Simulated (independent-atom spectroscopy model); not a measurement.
**LaCuSb₂: calculated X-ray and electron spectroscopy data**

Density 7.382 g/cm³ (from a DFT-relaxed cell); formula mass 446 g/mol; mass fractions La 31.1 %, Cu 14.2 %, Sb 54.6 %.

**X-ray fluorescence.** Calculated with the Sherman equation for a thick sample under monochromatic light: primary fluorescence only, ideal detector. Only a fixed set of main lines is modelled (Kα, Kβ; from Sc Lℓ, Lη, Lα, Lβ1-4,6,15, Lγ1-3; from Gd Mα and Mβ, which are rough), and Siegbahn partners within 80 eV are merged at their weighted mean. Lines under 1 keV or 0.3 % are left out.

Conditions: 22.163 keV photons, incidence 45°, take-off 45° from the surface.

```csv
energy (keV),assignment,relative intensity,depth (μm)
3.188,Sb Lℓ,0.30,1.4
3.604,"Sb Lα1,2",10.8,1.9
3.844,Sb Lβ1,6.5,2.3
3.915,"Sb Lβ3,4",5.9,2.4
4.101,"Sb Lβ2,15",1.9,2.6
4.121,La Lℓ,0.59,2.7
4.349,Sb Lγ1,0.58,1.6
4.600,"Sb Lγ2,3",0.72,1.4
4.649,"La Lα1,2",8.4,1.5
5.042,La Lβ1,5.4,1.6
5.062,La Lβ4,1.4,1.6
5.143,La Lβ3,2.2,1.7
5.384,"La Lβ2,15",1.7,1.9
5.792,La Lγ1,1.0,1.8
6.069,"La Lγ2,3",0.95,1.8
8.041,"Cu Kα1,2",100.0,3.4
8.905,"Cu Kβ1,3",17.1,4.4
```

The depth is the 1/e sampling depth of each line in this geometry.

**Electron mean free paths.** Computed with TPP-2M (inelastic) and free-atom Dirac partial waves (elastic, transport); the effective attenuation length for overlayers is L = λ(1 − 0.738 ω) with albedo ω = λ/(λ + λ_tr). The TPP-2M gap parameter is set to 0, which shortens the paths if the solid is an insulator. Both formulas are extrapolated above 2 keV.

TPP-2M valence count per formula unit: 30; free-electron plasmon energy 20.3 eV.

```
energy (eV)  inelastic λ (nm)  elastic (nm)  transport (nm)  albedo  attenuation length (nm)
        100             0.494         0.382            1.05   0.320                    0.377
        201             0.650         0.453            1.35   0.325                    0.494
        300             0.816         0.519            1.62   0.335                    0.614
        700              1.44         0.762            3.23   0.308                     1.11
        774              1.55         0.801            3.60   0.301                     1.21
       1400              2.42          1.08            7.08   0.255                     1.97
       3000              4.44          1.64            19.1   0.188                     3.82
       8000              9.97          2.95            79.2   0.112                     9.15
```

**Electron-excited X-ray lines.** Simulated for a thin foil from relativistic binary-encounter-Bethe cross sections with tabulated yields, Coster-Kronig feeding and branching; no absorption or detector response. Only a fixed set of main lines is modelled (Kα, Kβ; from Sc Lℓ, Lη, Lα, Lβ1-4,6,15, Lγ1-3; from Gd Mα and Mβ, which are rough), and Siegbahn partners within 80 eV are merged at their weighted mean. Lines under 0.5 % are left out.

Conditions: 80 keV beam, spectrum up to 10 keV.

```csv
energy (keV),assignment,relative intensity
0.811,Cu Lℓ,3.2
0.831,Cu Lη,0.76
0.930,"Cu Lα1,2",51.7
0.949,Cu Lβ1,13.3
1.022,"Cu Lβ3,4",2.6
3.188,Sb Lℓ,3.8
3.437,Sb Lη,1.2
3.604,"Sb Lα1,2",100.0
3.844,Sb Lβ1,43.5
3.915,"Sb Lβ3,4",16.6
3.980,Sb Lβ6,0.78
4.101,"Sb Lβ2,15",12.6
4.121,La Lℓ,1.6
4.349,Sb Lγ1,5.6
4.529,La Lη,0.51
4.600,"Sb Lγ2,3",3.4
4.649,"La Lα1,2",42.3
5.042,La Lβ1,18.6
5.062,La Lβ4,2.8
5.143,La Lβ3,4.3
5.384,"La Lβ2,15",6.9
5.792,La Lγ1,3.1
6.069,"La Lγ2,3",1.7
8.041,"Cu Kα1,2",40.3
8.905,"Cu Kβ1,3",5.4
```
